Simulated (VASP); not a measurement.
# ZrTiN2 (P4/mmm) in VASP: settings compared

Aim: see how the results for ZrTiN2 move with the level of theory and the settings. Levels: revPBE, PBEsol+D3. Tasks: density of states.

Program: VASP 6.6.1. These are calculated values, not measurements. Logs are shortened: lines on timing, memory, paths and dates and some standing lists are left out, and cuts for length are marked.

### Step 1. Starting point

It takes space group P4/mmm (No. 123, tetragonal). Conventional cell: a = 3.159 Å, b = 3.159 Å, c = 4.460 Å, α = 90.00°, β = 90.00°, γ = 90.00°. Around Zr (site symmetry 4/mmm) lie 6 N at 2.23 Å. Around Ti (site symmetry 4/mmm) lie 6 N at 2.23 Å. N (site symmetry 4/mmm) is surrounded by 2 Ti at 2.23 Å and 4 Zr at 2.23 Å. N (site symmetry 4/mmm) has 2 Zr at 2.23 Å and 4 Ti at 2.23 Å as nearest neighbours.

The cell comes from a database or a generator and needn't be the stable form of this composition.

### Step 2. Density of states, revPBE

File run.py:

```python
from ase.calculators.vasp import Vasp
from ase.dft.dos import DOS
from ase.io import read

atoms = read('ZrTiN2.cif', primitive_cell=True, subtrans_included=False)
calc = Vasp(
    directory='calc',
    xc='revpbe',
    pp='PBE',
    setups={'base': 'minimal', 'Ti': '_sv', 'N': '_s'},
    prec='Accurate',
    encut=400,
    ediff=1e-07,
    ismear=-5,
    sigma=0.05,
    lreal=False,
    lasph=True,
    nelm=100,
    algo='Normal',
    isif=2,
    lwave=False,
    lcharg=False,
    lmaxmix=4,
    lorbit=11,
    kpts=[8, 8, 6],
    gamma=True,
)
atoms.calc = calc

print('energy (eV):', atoms.get_potential_energy())
print('free energy (eV):', atoms.get_potential_energy(force_consistent=True))
print('forces (eV/A):')
print(atoms.get_forces())
print('stress (eV/A^3, Voigt):', atoms.get_stress())
print('Fermi level (eV):', calc.get_fermi_level())
dos = DOS(calc, width=0.1, window=(-10, 10), npts=301)
print('E - E_F (eV), DOS (1/eV)')
for e, g in zip(dos.get_energies(), dos.get_dos()):
    print(f'{e:8.3f} {g:10.4f}')
```

File ZrTiN2.cif:

```cif
data_ZrTiN2
_cell_length_a 3.15874300
_cell_length_b 3.15874300
_cell_length_c 4.45966300
_cell_angle_alpha 90.00000000
_cell_angle_beta 90.00000000
_cell_angle_gamma 90.00000000
_space_group_name_H-M_alt 'P4/mmm'
_space_group_name_Hall '-P 4 2'
_space_group_IT_number 123
loop_
_space_group_symop_operation_xyz
'x,y,z'
'-x,-y,-z'
'-y,x,z'
'y,-x,-z'
'-x,-y,z'
'x,y,-z'
'y,-x,z'
'-y,x,-z'
'x,-y,-z'
'-x,y,z'
'-y,-x,-z'
'y,x,z'
'-x,y,-z'
'x,-y,z'
'y,x,-z'
'-y,-x,z'
loop_
_atom_site_label
_atom_site_type_symbol
_atom_site_symmetry_multiplicity
_atom_site_Wyckoff_symbol
_atom_site_fract_x
_atom_site_fract_y
_atom_site_fract_z
_atom_site_occupancy
Zr1 Zr 1 a 0.0000000000 0.0000000000 0.0000000000 1
Ti1 Ti 1 d 0.5000000000 0.5000000000 0.5000000000 1
N1 N 1 c 0.5000000000 0.5000000000 0.0000000000 1
N2 N 1 b 0.0000000000 0.0000000000 0.5000000000 1
```

Potentials or basis: VASP PAW PBE potentials, release 64 (Zr_sv, Ti_sv, N_s).

Launch:

```sh
$ python run.py
```

The program printed:

```text
energy (eV): -38.13395186
free energy (eV): -38.13395186
forces (eV/A):
[[0. 0. 0.]
 [0. 0. 0.]
 [0. 0. 0.]
 [0. 0. 0.]]
stress (eV/A^3, Voigt): [-0.00206797 -0.00206797 -0.00202006 -0.         -0.         -0.        ]
Fermi level (eV): 11.70425964
E - E_F (eV), DOS (1/eV)
 -10.000     0.0000
  -9.933     0.0000
  -9.867     0.0000
  -9.800     0.0000
  -9.733     0.0000
  -9.667     0.0000
  -9.600     0.0000
  -9.533     0.0000
  -9.467     0.0000
  -9.400     0.0000
  -9.333     0.0000
  -9.267     0.0000
  -9.200     0.0000
  -9.133     0.0000
  -9.067     0.0000
  -9.000     0.0000
  -8.933     0.0000
  -8.867     0.0000
  -8.800     0.0000
  -8.733     0.0000
  -8.667     0.0000
  -8.600     0.0000
  -8.533     0.0000
  -8.467     0.0000
  -8.400     0.0000
  -8.333     0.0000
  -8.267     0.0000
  -8.200     0.0000
  -8.133     0.0001
  -8.067     0.0020
  -8.000     0.0148
  -7.933     0.0455
  -7.867     0.0594
  -7.800     0.0503
  -7.733     0.0988
  -7.667     0.2075
  -7.600     0.2746
  -7.533     0.2802
  -7.467     0.3779
  -7.400     0.5880
  -7.333     0.6142
  -7.267     0.5138
  -7.200     0.5336
  -7.133     0.7488
  -7.067     0.8523
  -7.000     0.8178
  -6.933     0.9544
  -6.867     1.2050
  -6.800     1.5513
  -6.733     1.9714
  -6.667     1.9541
  -6.600     1.7269
  -6.533     2.0080
  -6.467     2.2626
  -6.400     2.1510
  -6.333     2.0205
  -6.267     2.0755
  -6.200     2.2087
  -6.133     2.1137
  -6.067     2.2995
  -6.000     2.7626
  -5.933     2.6288
  -5.867     2.3730
  -5.800     2.2544
  -5.733     1.8432
  -5.667     1.8031
  -5.600     2.2814
  -5.533     2.8104
  -5.467     3.2796
  -5.400     3.6259
  -5.333     4.2050
  -5.267     5.1492
  -5.200     6.2100
  -5.133     6.0258
  -5.067     5.1484
  -5.000     5.4680
  -4.933     6.0514
  -4.867     5.6487
  -4.800     5.3443
  -4.733     5.2733
  -4.667     5.1148
  -4.600     5.3386
  -4.533     4.9375
  -4.467     3.6098
  -4.400     3.0944
  -4.333     3.8578
  -4.267     4.5189
  -4.200     4.0450
  -4.133     2.8877
  -4.067     2.1021
  -4.000     1.7547
  -3.933     1.5168
  -3.867     1.9256
  -3.800     2.9260
  -3.733     3.2947
  -3.667     2.6054
  -3.600     1.9877
  -3.533     1.7452
  -3.467     1.3122
  -3.400     0.9273
  -3.333     1.0012
  -3.267     1.3515
  -3.200     1.4196
  -3.133     1.0958
  -3.067     0.8221
  -3.000     0.5841
  -2.933     0.3121
  -2.867     0.2412
  -2.800     0.3192
  -2.733     0.3736
  -2.667     0.3934
  -2.600     0.3024
  -2.533     0.1183
  -2.467     0.0337
  -2.400     0.0673
  -2.333     0.1601
  -2.267     0.2052
  -2.200     0.1402
  -2.133     0.0942
  -2.067     0.1792
  -2.000     0.3625
  -1.933     0.5869
  -1.867     0.7235
  -1.800     0.6939
  -1.733     0.7248
  -1.667     0.8264
  -1.600     0.6311
  -1.533     0.2490
  -1.467     0.0892
  -1.400     0.2603
  -1.333     0.6603
  -1.267     0.9383
  -1.200     1.0438
  -1.133     0.9813
  -1.067     0.8456
  -1.000     0.9075
  -0.933     0.8876
  -0.867     0.6322
  -0.800     0.4763
  -0.733     0.5973
  -0.667     1.0314
  -0.600     1.3842
  -0.533     1.3320
  -0.467     1.4369
  -0.400     1.7834
  -0.333     1.5400
  -0.267     0.9607
  -0.200     1.1471
  -0.133     1.9872
  -0.067     2.7597
   0.000     3.0081
   0.067     2.4178
   0.133     1.7189
   0.200     1.5139
   0.267     1.6457
   0.333     1.7910
   0.400     1.7592
   0.467     1.5652
   0.533     1.7068
   0.600     2.1708
   0.667     2.7921
   0.733     3.6468
   0.800     4.4031
   0.867     4.4782
   0.933     4.3299
   1.000     4.1135
   1.067     3.1714
   1.133     2.5449
   1.200     3.0503
   1.267     3.6821
   1.333     3.9733
   1.400     4.2099
   1.467     3.7749
   1.533     2.7233
   1.600     2.2357
   1.667     2.3592
   1.733     2.6050
   1.800     2.7212
   1.867     2.3841
   1.933     2.0401
   2.000     2.3292
   2.067     2.7361
   2.133     2.7364
   2.200     2.4183
   2.267     2.3663
   2.333     2.3804
   2.400     2.3586
   2.467     2.4917
   2.533     2.5372
   2.600     2.4655
   2.667     2.5290
   2.733     2.3578
   2.800     1.8376
   2.867     1.3583
   2.933     0.8541
   3.000     0.4247
   3.067     0.2570
   3.133     0.2828
   3.200     0.2604
   3.267     0.1747
   3.333     0.1058
   3.400     0.0659
   3.467     0.0530
   3.533     0.0613
   3.600     0.0417
   3.667     0.0121
   3.733     0.0015
   3.800     0.0001
   3.867     0.0000
   3.933     0.0000
   4.000     0.0000
   4.067     0.0000
   4.133     0.0000
   4.200     0.0000
   4.267     0.0000
   4.333     0.0000
   4.400     0.0000
   4.467     0.0000
   4.533     0.0000
   4.600     0.0000
   4.667     0.0000
   4.733     0.0000
   4.800     0.0000
   4.867     0.0000
   4.933     0.0000
   5.000     0.0000
   5.067     0.0000
   5.133     0.0000
   5.200     0.0000
   5.267     0.0000
   5.333     0.0000
   5.400     0.0000
   5.467     0.0000
   5.533     0.0000
   5.600     0.0000
   5.667     0.0000
   5.733     0.0000
   5.800     0.0000
   5.867     0.0000
   5.933     0.0000
   6.000     0.0000
   6.067     0.0000
   6.133     0.0000
   6.200     0.0000
   6.267     0.0000
   6.333     0.0000
   6.400     0.0000
   6.467     0.0000
   6.533     0.0000
   6.600     0.0000
   6.667     0.0000
   6.733     0.0000
   6.800     0.0000
   6.867     0.0000
   6.933     0.0000
   7.000     0.0000
   7.067     0.0000
   7.133     0.0000
   7.200     0.0000
   7.267     0.0000
   7.333     0.0000
   7.400     0.0000
   7.467     0.0000
   7.533     0.0000
   7.600     0.0000
   7.667     0.0000
   7.733     0.0000
   7.800     0.0000
   7.867     0.0000
   7.933     0.0000
   8.000     0.0000
   8.067     0.0000
   8.133     0.0000
   8.200     0.0000
   8.267     0.0000
   8.333     0.0000
   8.400     0.0000
   8.467     0.0000
   8.533     0.0000
   8.600     0.0000
   8.667     0.0000
   8.733     0.0000
   8.800     0.0000
   8.867     0.0000
   8.933     0.0000
   9.000     0.0000
   9.067     0.0000
   9.133     0.0000
   9.200     0.0000
   9.267     0.0000
   9.333     0.0000
   9.400     0.0000
   9.467     0.0000
   9.533     0.0000
   9.600     0.0000
   9.667     0.0000
   9.733     0.0000
   9.800     0.0000
   9.867     0.0000
   9.933     0.0000
  10.000     0.0000
```

It took 30 s on 1 thread of Intel Xeon Platinum 8488C (Sapphire Rapids), shared host; peak memory 0.17 GiB.

What came out:

| Quantity | Value |
| --- | --- |
| Free energy | -38.1340 eV |
| Pressure | 0.3 GPa |
| Band gap on the k mesh | none (metal or under the smearing width) |
| Valence electrons inside the program's atomic spheres | Zr 9.92; Ti 10.20; N 5.05, 4.98 |

States per cell in windows of 1 eV (zero at the Fermi level; states under -8 eV left out):
```tsv
from (eV)	total	Ti2_d	N4_p	N3_p	Zr1_d	Ti2_p	Zr1_p
-8.0	0.25	0.01	0.05	0.05	0.03	0.00	0.00
-7.0	2.34	0.12	0.48	0.63	0.23	0.04	0.03
-6.0	3.18	0.15	0.77	0.90	0.44	0.09	0.06
-5.0	4.35	0.58	1.21	1.17	0.36	0.07	0.08
-4.0	2.00	0.21	0.68	0.48	0.16	0.02	0.05
-3.0	0.13	0.02	0.03	0.03	0.02	0.00	0.00
-2.0	0.65	0.21	0.06	0.06	0.13	0.00	0.00
-1.0	1.19	0.54	0.08	0.08	0.21	0.00	0.00
0.0	3.13	1.88	0.20	0.16	0.36	0.00	0.00
1.0	2.68	1.93	0.11	0.06	0.25	0.01	0.00
2.0	2.37	1.01	0.11	0.11	0.76	0.01	0.00
3.0	0.09	0.01	0.00	0.01	0.05	0.00	0.00
4.0	0.00	0.00	0.00	0.00	0.00	0.00	0.00
5.0	0.00	0.00	0.00	0.00	0.00	0.00	0.00
```

Caveat: the PAW data sets were made with another functional, which shifts forces and pressure a little; tetrahedron occupations give inexact forces and stress in metals.

### Step 3. Density of states, PBEsol+D3 (cell strained at random at fixed volume)

File POSCAR:

```
ZrTiN2
1.0
    3.1415570000      0.0010030000     -0.0074930000
    0.0010030000      3.1841840000      0.0114860000
   -0.0105790000      0.0162170000      4.4483170000
Zr Ti N
1 1 2
Direct
    0.0000000000      0.0000000000      0.0000000000
    0.5000000000      0.5000000000      0.5000000000
    0.5000000000      0.5000000000      0.0000000000
    0.0000000000      0.0000000000      0.5000000000
```

File INCAR.step1:

```
SYSTEM = ZrTiN2
PREC = Accurate
ENCUT = 500
EDIFF = 1E-7
ISMEAR = 0
SIGMA = 0.05
LREAL = .False.
LASPH = .True.
NELM = 100
ALGO = Fast
ISIF = 2
LWAVE = .False.
LCHARG = .True.
LMAXMIX = 4
GGA = PS
IVDW = 11
NBANDS = 21
```

File KPOINTS.step1:

```
Automatic mesh
0
Gamma
  8 8 6
  0 0 0
```

File INCAR.step2:

```
SYSTEM = ZrTiN2
PREC = Accurate
ENCUT = 500
EDIFF = 1E-7
ISMEAR = -5
SIGMA = 0.05
LREAL = .False.
LASPH = .True.
NELM = 100
ALGO = Fast
ISIF = 2
LWAVE = .False.
LCHARG = .False.
LMAXMIX = 4
GGA = PS
IVDW = 11
LORBIT = 10
NBANDS = 21
NEDOS = 2001
ICHARG = 11
```

File KPOINTS.step2:

```
Automatic mesh
0
Gamma
  12 12 9
  0 0 0
```

Potentials or basis: VASP PAW PBE potentials, release 54 (Zr_sv, Ti, N).

Launch:

```sh
$ cat potpaw_PBE.54/Zr_sv/POTCAR potpaw_PBE.54/Ti/POTCAR potpaw_PBE.54/N/POTCAR > POTCAR
$ cp INCAR.step1 INCAR
$ cp KPOINTS.step1 KPOINTS
$ mpirun -np 1 vasp_std > vasp.out
$ cp INCAR.step2 INCAR
$ cp KPOINTS.step2 KPOINTS
$ mpirun -np 1 vasp_std > vasp.out
```

Wall time 11 min (1 thread of Intel Xeon Platinum 8488C (Sapphire Rapids), shared host); peak memory 0.65 GiB.

It converged, with:

```yaml
Valence_electrons_inside_the_program's_atomic_spheres: Zr 9.93; Ti 3.65; N 3.72, 3.67
Dispersion_energy_per_atom: -0.249 eV
```

Levels at points of the mesh, in eV from the Fermi level:
```csv
k point,band 11,band 12,band 13,band 14,band 15,band 16
"(0.00, 0.00, 0.00)",-2.26,-2.19,-2.14,-0.59,-0.47,-0.42
"(0.50, 0.00, 0.00)",-4.72,-3.97,0.53,1.03,1.34,2.14
"(0.00, 0.50, 0.00)",-4.58,-4.00,0.57,1.11,1.21,2.07
"(0.50, 0.50, 0.00)",-3.06,-2.94,-2.91,-2.52,1.42,1.81
```

States per cell in windows of 1 eV (zero at the Fermi level; states under -8 eV left out):
```tsv
from (eV)	total	Ti2_d	Zr1_d	N4_p	N3_p	Ti2_p	Ti2_s
-8.0	0.30	0.02	0.03	0.04	0.04	0.01	0.05
-7.0	1.89	0.16	0.19	0.25	0.37	0.07	0.16
-6.0	3.10	0.22	0.42	0.54	0.63	0.23	0.06
-5.0	4.73	0.89	0.41	0.94	0.94	0.20	0.02
-4.0	1.84	0.26	0.15	0.46	0.33	0.05	0.00
-3.0	0.25	0.04	0.03	0.06	0.04	0.01	0.00
-2.0	0.57	0.21	0.12	0.05	0.05	0.00	0.00
-1.0	1.32	0.67	0.23	0.08	0.07	0.00	0.00
0.0	2.63	1.71	0.28	0.14	0.11	0.01	0.01
1.0	3.25	2.43	0.30	0.11	0.08	0.02	0.02
2.0	3.48	1.45	1.12	0.16	0.15	0.05	0.05
3.0	3.74	1.14	1.60	0.22	0.24	0.06	0.03
4.0	1.50	0.39	0.67	0.12	0.09	0.02	0.00
5.0	1.20	0.04	0.66	0.03	0.05	0.08	0.01
6.0	0.21	0.01	0.08	0.01	0.01	0.03	0.00
7.0	0.00	0.00	0.00	0.00	0.00	0.00	0.00
```

Caveat: the PAW data sets were made with another functional, which shifts forces and pressure a little; pairwise dispersion overbinds metals, which lowers pressure and volume; tetrahedron occupations give inexact forces and stress in metals.
